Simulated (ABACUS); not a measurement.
# Pa (I4/mmm) in ABACUS: convergence with smearing sigma

Aim: find how far smearing sigma must go before the results for Pa settle, at PBEsol. This setting moves, with any that are tied to it; all else stays.

All numbers are computed with ABACUS 3.10.1; they aren't measurements. Logs are shortened: lines on timing, memory, paths and dates and some standing lists are left out, and cuts for length are marked.

## Step 1: The structure

Symmetry: I4/mmm, No. 139, tetragonal system. The conventional cell has a = 3.925 Å, b = 3.925 Å, c = 3.238 Å, α = 90.00°, β = 90.00°, γ = 90.00°. Around Pa (site symmetry 4/mmm) lie 10 Pa at 3.21 to 3.24 Å.

## Step 2: With smearing sigma 0.02 Ry

INPUT reads:

```
INPUT_PARAMETERS
suffix              Pa
calculation         scf
basis_type          lcao
pseudo_dir          ./
orbital_dir         ./
symmetry            1
dft_functional      pbesol
ecutwfc             100
pseudo_rcut         7
nspin               1
nbands              16
ks_solver           genelpa
smearing_method     fd
smearing_sigma      0.02
scf_thr             1e-07
scf_nmax            100
mixing_type         broyden
mixing_beta         0.7
cal_force           1
cal_stress          1
out_mul             1
```

STRU reads:

```
ATOMIC_SPECIES
Pa 231.0359 Pa.upf

NUMERICAL_ORBITAL
Pa_confined-atom_8au_3s2p3d2f.orb

LATTICE_CONSTANT
1.8897261246

LATTICE_VECTORS
-1.9625000000 1.9625000000 1.6190000000
1.9625000000 -1.9625000000 1.6190000000
1.9625000000 1.9625000000 -1.6190000000

ATOMIC_POSITIONS
Direct

Pa
0.0
1
0.0000000000 0.0000000000 0.0000000000 1 1 1
```

KPT reads:

```
K_POINTS
0
Gamma
10 10 10 0 0 0
```

Potentials or basis: unnamed-code NC PBE, unnamed-code NC actinides, DZP LCAO (the cutoffs set its grid).

Command:

```bash
$ OMP_NUM_THREADS=1 mpirun -np 4 abacus > log
```

Wall time 15 s (4 MPI ranks of Intel Xeon Platinum 8375C at 2.90GHz (Ice Lake), shared host); peak memory 0.44 GiB.

What came out:

```yaml
Free_energy: -5256.4062 eV
Pressure: -2.4 GPa
Band_gap_on_the_k_mesh: none (metal or under the smearing width)
```

## Step 3: With smearing sigma 0.015 Ry

INPUT, as its differences from that of step 2:

```diff
@@ -14,3 +14,3 @@
 smearing_method     fd
-smearing_sigma      0.02
+smearing_sigma      0.015
 scf_thr             1e-07
```

STRU is that of step 2.

KPT is that of step 2.

Potentials or basis: unnamed-code NC PBE, unnamed-code NC actinides, DZP LCAO (the cutoffs set its grid).

Command:

```bash
$ OMP_NUM_THREADS=1 mpirun -np 4 abacus > log
```

Run time: 14 s. Hardware: 4 MPI ranks of Intel Xeon Platinum 8375C at 2.90GHz (Ice Lake), shared host; peak memory 0.48 GiB.

What came out:

* Free energy: -5256.2779 eV
* Pressure: -3.5 GPa
* Band gap on the k mesh: none (metal or under the smearing width)

## Step 4: With smearing sigma 0.01 Ry

INPUT, as its differences from that of step 3:

```diff
@@ -14,3 +14,3 @@
 smearing_method     fd
-smearing_sigma      0.015
+smearing_sigma      0.01
 scf_thr             1e-07
```

STRU is that of step 3.

KPT is that of step 3.

Command:

```bash
$ OMP_NUM_THREADS=1 mpirun -np 4 abacus > log
```

It took 14 s on 4 MPI ranks of Intel Xeon Platinum 8375C at 2.90GHz (Ice Lake), shared host; peak memory 0.44 GiB.

What came out:

- Free energy: -5256.1888 eV
- Pressure: -4.1 GPa
- Band gap on the k mesh: none (metal or under the smearing width)

## Step 5: With smearing sigma 0.007 Ry

INPUT, as its differences from that of step 4:

```diff
@@ -14,3 +14,3 @@
 smearing_method     fd
-smearing_sigma      0.01
+smearing_sigma      0.007
 scf_thr             1e-07
```

STRU is that of step 4.

KPT is that of step 4.

Command:

```bash
$ OMP_NUM_THREADS=1 mpirun -np 4 abacus > log
```

Run time: 16 s. Hardware: 4 MPI ranks of Intel Xeon Platinum 8375C at 2.90GHz (Ice Lake), shared host; peak memory 0.48 GiB.

Results:

* Free energy: -5256.1539 eV
* Pressure: -4.3 GPa
* Band gap on the k mesh: none (metal or under the smearing width)

## Step 6: With smearing sigma 0.005 Ry

INPUT, as its differences from that of step 5:

```diff
@@ -14,3 +14,3 @@
 smearing_method     fd
-smearing_sigma      0.007
+smearing_sigma      0.005
 scf_thr             1e-07
```

STRU is that of step 5.

KPT is that of step 5.

Potentials or basis: unnamed-code NC PBE, unnamed-code NC actinides, DZP LCAO (the cutoffs set its grid).

Command:

```bash
$ OMP_NUM_THREADS=1 mpirun -np 4 abacus > log
```

It took 14 s on 4 MPI ranks of Intel Xeon Platinum 8375C at 2.90GHz (Ice Lake), shared host; peak memory 0.48 GiB.

The run converged. Its results:

| Quantity | Value |
| --- | --- |
| Free energy | -5256.1380 eV |
| Pressure | -4.3 GPa |
| Band gap on the k mesh | none (metal or under the smearing width) |

## Step 7: With smearing sigma 0.003 Ry

INPUT, as its differences from that of step 6:

```diff
@@ -14,3 +14,3 @@
 smearing_method     fd
-smearing_sigma      0.005
+smearing_sigma      0.003
 scf_thr             1e-07
```

STRU is that of step 6.

KPT is that of step 6.

Command:

```bash
$ OMP_NUM_THREADS=1 mpirun -np 4 abacus > log
```

Wall time 13 s (4 MPI ranks of Intel Xeon Platinum 8375C at 2.90GHz (Ice Lake), shared host); peak memory 0.48 GiB.

It converged, with:

| Item | Value |
| --- | --- |
| Free energy | -5256.1279 eV |
| Pressure | -4.3 GPa |
| Band gap on the k mesh | none (metal or under the smearing width) |

## Step 8: With smearing sigma 0.002 Ry

INPUT, as its differences from that of step 7:

```diff
@@ -14,3 +14,3 @@
 smearing_method     fd
-smearing_sigma      0.003
+smearing_sigma      0.002
 scf_thr             1e-07
```

STRU is that of step 7.

KPT is that of step 7.

Command:

```bash
$ OMP_NUM_THREADS=1 mpirun -np 4 abacus > log
```

It took 15 s on 4 MPI ranks of Intel Xeon Platinum 8375C at 2.90GHz (Ice Lake), shared host; peak memory 0.48 GiB.

Results (log left out):

| Quantity | Value |
| --- | --- |
| Free energy | -5256.1249 eV |
| Pressure | -4.3 GPa |
| Band gap on the k mesh | none (metal or under the smearing width) |

## Step 9: With smearing sigma 0.001 Ry

INPUT, as its differences from that of step 8:

```diff
@@ -14,3 +14,3 @@
 smearing_method     fd
-smearing_sigma      0.002
+smearing_sigma      0.001
 scf_thr             1e-07
```

STRU is that of step 8.

KPT is that of step 8.

Potentials or basis: unnamed-code NC PBE, unnamed-code NC actinides, DZP LCAO (the cutoffs set its grid).

Command:

```bash
$ OMP_NUM_THREADS=1 mpirun -np 4 abacus > log
```

running log:

```text
[... set-up lines left out ...]
 LCAO ALGORITHM --------------- ION=   1  ELEC=   1--------------------------------

 Density error is 0.10662149885
----------------------------------------------------------
     Energy           Rydberg                 eV
----------------------------------------------------------
 E_KohnSham     -386.1285018016      -5253.5477847053
 E_Harris       -397.4738605763      -5407.9093098946
 E_Fermi        1.8848700085         25.6449721054
----------------------------------------------------------

 LCAO ALGORITHM --------------- ION=   1  ELEC=   2--------------------------------

 Density error is 0.0573470309646
----------------------------------------------------------
     Energy           Rydberg                 eV
----------------------------------------------------------
 E_KohnSham     -386.2658192304      -5255.4160841709
 E_Harris       -380.3013463015      -5174.2652667722
 E_Fermi        1.7178946432         23.3731557117
----------------------------------------------------------

 LCAO ALGORITHM --------------- ION=   1  ELEC=   3--------------------------------

 Density error is 0.0143158088731
----------------------------------------------------------
     Energy           Rydberg                 eV
----------------------------------------------------------
 E_KohnSham     -386.3143474045      -5256.0763438528
 E_Harris       -387.7605782347      -5275.7533237672
 E_Fermi        1.7955628829         24.4298863254
----------------------------------------------------------

 LCAO ALGORITHM --------------- ION=   1  ELEC=   4--------------------------------

 Density error is 0.00577108300026
----------------------------------------------------------
     Energy           Rydberg                 eV
----------------------------------------------------------
 E_KohnSham     -386.3174558372      -5256.1186362497
 E_Harris       -385.7234682945      -5248.0370211275
 E_Fermi        1.7738511209         24.1344826482
----------------------------------------------------------

 LCAO ALGORITHM --------------- ION=   1  ELEC=   5--------------------------------

 Density error is 0.000191688579027
----------------------------------------------------------
     Energy           Rydberg                 eV
----------------------------------------------------------
 E_KohnSham     -386.3177763897      -5256.1229975897
 E_Harris       -386.3012657123      -5255.8983582998
 E_Fermi        1.7800314629         24.2185705146
----------------------------------------------------------

 LCAO ALGORITHM --------------- ION=   1  ELEC=   6--------------------------------

 Density error is 3.9544941355e-05
----------------------------------------------------------
     Energy           Rydberg                 eV
----------------------------------------------------------
 E_KohnSham     -386.3177767704      -5256.1230027700
 E_Harris       -386.3213274238      -5256.1713118872
 E_Fermi        1.7802419235         24.2214339784
----------------------------------------------------------

 LCAO ALGORITHM --------------- ION=   1  ELEC=   7--------------------------------

 Density error is 1.31261089015e-05
----------------------------------------------------------
     Energy           Rydberg                 eV
----------------------------------------------------------
 E_KohnSham     -386.3177767696      -5256.1230027588
 E_Harris       -386.3191612866      -5256.1418400794
 E_Fermi        1.7802211467         24.2211512958
----------------------------------------------------------

 LCAO ALGORITHM --------------- ION=   1  ELEC=   8--------------------------------

 Density error is 4.23645271924e-06
----------------------------------------------------------
     Energy           Rydberg                 eV
----------------------------------------------------------
 E_KohnSham     -386.3177767726      -5256.1230027990
 E_Harris       -386.3173394616      -5256.1170528775
 E_Fermi        1.7802012064         24.2208799931
----------------------------------------------------------

 LCAO ALGORITHM --------------- ION=   1  ELEC=   9--------------------------------

 Density error is 2.94337723896e-07
----------------------------------------------------------
     Energy           Rydberg                 eV
----------------------------------------------------------
 E_KohnSham     -386.3177767728      -5256.1230028018
 E_Harris       -386.3178072302      -5256.1234171968
 E_Fermi        1.7802062859         24.2209491038
----------------------------------------------------------

 LCAO ALGORITHM --------------- ION=   1  ELEC=  10--------------------------------

 Density error is 6.13086412795e-08
----------------------------------------------------------
     Energy           Rydberg                 eV
----------------------------------------------------------
 E_KohnSham     -386.3177767728      -5256.1230028026
 E_KS(sigma->0) -386.3177262912      -5256.1223159650
 E_Harris       -386.3177703319      -5256.1229151694
 E_band         -39.5479959212       -538.0780890094
 E_one_elec     -138.9649221625      -1890.7147635363
 E_Hartree      70.2782827730        956.1850913687
 E_xc           -41.3010837237       -561.9300722170
 E_Ewald        -276.3299526965      -3759.6618847427
 E_entropy(-TS) -0.0001009632        -0.0013736752
 E_descf        0.0000000000         0.0000000000
 E_exx          0.0000000000         0.0000000000
 E_Fermi        1.7802058767         24.2209435358
----------------------------------------------------------

 charge density convergence is achieved
 final etot is -5256.1230028 eV
 EFERMI = 24.220943536 eV

 STATE ENERGY(eV) AND OCCUPATIONS    NSPIN == 1
 1/102 kpoint (Cartesian) = 0.0000 0.0000 0.0000 (724 pws)
       1       -65.4585     0.00200000
       2       -65.3900     0.00200000
       3       -65.3681     0.00200000
       4       -65.3681     0.00200000
       5       -65.3511     0.00200000
       6       -17.8060     0.00200000
[... 8 lines left out ...]
      15        26.0877    5.19332e-63
      16        26.0877    5.19332e-63

 2/102 kpoint (Cartesian) = 0.025478 0.0000 -0.030883 (719 pws)
       1       -65.4589      0.0160000
       2       -65.3895      0.0160000
       3       -65.3680      0.0160000
       4       -65.3679      0.0160000
       5       -65.3513      0.0160000
       6       -17.7545      0.0160000
[... 8 lines left out ...]
      15        25.9907    5.16970e-59
      16        26.1161    5.13835e-63

 3/102 kpoint (Cartesian) = 0.050955 0.0000 -0.061767 (720 pws)
       1       -65.4592      0.0160000
       2       -65.3885      0.0160000
       3       -65.3676      0.0160000
       4       -65.3676      0.0160000
       5       -65.3509      0.0160000
       6       -17.6160      0.0160000
[... 8 lines left out ...]
      15        25.6896    2.10576e-49
      16        25.9751    1.62539e-58

 4/102 kpoint (Cartesian) = 0.076433 0.0000 -0.092650 (715 pws)
       1       -65.4594      0.0160000
       2       -65.3877      0.0160000
       3       -65.3673      0.0160000
       4       -65.3671      0.0160000
       5       -65.3501      0.0160000
       6       -17.4395      0.0160000
[... 8 lines left out ...]
      15        25.4091    1.89825e-40
      16        26.1044    1.21634e-62

 5/102 kpoint (Cartesian) = 0.10191 0.0000 -0.12353 (716 pws)
       1       -65.4596      0.0160000
       2       -65.3873      0.0160000
       3       -65.3671      0.0160000
       4       -65.3667      0.0160000
       5       -65.3495      0.0160000
       6       -17.2917      0.0160000
[... 8 lines left out ...]
      15        25.9333    3.52168e-57
      16        26.3537    1.34142e-70

 6/102 kpoint (Cartesian) = 0.12739 0.25478 0.15442 (719 pws)
       1       -65.4596     0.00800000
       2       -65.3873     0.00800000
       3       -65.3668     0.00800000
       4       -65.3665     0.00800000
       5       -65.3492     0.00800000
       6       -17.2337     0.00800000
[... 8 lines left out ...]
      15        26.0964    1.09161e-62
      16        26.3656    2.78951e-71

[... levels at 96 further k points ...]

 correction force for each atom along direction 1 is -2.47977e-14
 correction force for each atom along direction 2 is -2.78036e-14
 correction force for each atom along direction 3 is -2.92745e-14
------------------------------------------------------------------------------------------
 TOTAL-FORCE (eV/Angstrom)
------------------------------------------------------------------------------------------
                       Pa1         0.0000000000         0.0000000000         0.0000000000
------------------------------------------------------------------------------------------

----------------------------------------------------------------
 TOTAL-STRESS (KBAR)
----------------------------------------------------------------
       -28.4878017631         0.0000000000        -0.0000000000
         0.0000000000       -28.4878017631         0.0000000000
         0.0000000000        -0.0000000000       -69.6506797689
----------------------------------------------------------------
 TOTAL-PRESSURE: -42.208761 KBAR

 --------------------------------------------
 !FINAL_ETOT_IS -5256.1230028026293439 eV
 --------------------------------------------
```

It took 14 s on 4 MPI ranks of Intel Xeon Platinum 8375C at 2.90GHz (Ice Lake), shared host; peak memory 0.48 GiB.

What came out:

```yaml
Free_energy: -5256.1230 eV
Pressure: -4.2 GPa
Band_gap_on_the_k_mesh: none (metal or under the smearing width)
```

## Step 10: The series at a glance

```
smearing sigma  energy less the tightest run, at zero smearing (meV/atom)  pressure (GPa)  SCF cycles  CPU time (s)
       0.02 Ry                                                      11.56           -2.44          10            61
      0.015 Ry                                                       7.58           -3.48          10            55
       0.01 Ry                                                       3.09           -4.12          10            57
      0.007 Ry                                                       1.33           -4.30          10            64
      0.005 Ry                                                       0.51           -4.33           9            54
      0.003 Ry                                                      -0.07           -4.30          10            52
      0.002 Ry                                                      -0.15           -4.26          10            57
      0.001 Ry                                                       0.00           -4.22          10            56
```

Against the tightest run, the energy stays within 1 meV/atom from 0.005 Ry on; the pressure stays within 0.1 GPa from 0.003 Ry on. Narrower smearing needs a denser k mesh, so at a fixed mesh the narrowest width isn't the most accurate. The tightest run that finished is the yardstick and may itself not be fully converged.

Caveats: the atomic orbitals were generated for these runs and aren't a published set; the potentials were made for another functional, which shifts forces and pressure; spin-orbit coupling is left out, which moves the levels of the heavy elements; the basis of atomic orbitals isn't converged, which shifts pressures, moduli and gaps.
